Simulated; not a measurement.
Set up this calculation, as the native input.

```
Task                : single point
Functional          : PBE
Potentials or basis : built-in PAW
Cutoff              : 420 eV (not typed: the program's choice for these potentials)
k mesh              : 10 × 10 × 10
Occupations         : gaussian, width 0.018 eV
Spin                : no spin polarisation
```

SiC (Moissanite 3C):

```
Si C
1.0
     0.00000    2.17900    2.17900
     2.17900    0.00000    2.17900
     2.17900    2.17900    0.00000
Si C
1 1
Cartesian
  0.0000 0.0000 0.0000
  3.2685 3.2685 3.2685
```

These files were run (other wordings do the same):

input.yaml

```yaml
crystal:
  lattice:
    - [0.0, 2.179, 2.179]
    - [2.179, 0.0, 2.179]
    - [2.179, 2.179, 0.0]
  atoms:
    - { symbol: Si, position: [0.0, 0.0, 0.0] }
    - { symbol: C, position: [0.75, 0.75, 0.75] }
hamiltonian:
  xc: pbe
  pseudopotentials: { kind: paw }
kpoints:
  mp_grid: { grid: [10, 10, 10] }
scf:
  occupations: { method: gaussian, width: 0.018 }
output:
  forces: true
  stress: true
  eigenvalues: true
```

Potentials or basis: built-in PAW.

The run is started by

```bash
$ dft run input.yaml --threads 2 --pin off --max-ram 5632MiB --backend cpu --events-out ev --progress --plain --runs-dir out
```

It gave:

```json
{"Pressure": "3.3 GPa", "Band gap on the k mesh": "1.36 eV, indirect (least direct gap 4.55 eV)"}
```

Wall time 0.94 s on 2 threads of Intel(R) Xeon(R) Processor @ 2.70GHz, on a shared host, peak memory 0.3 GiB.
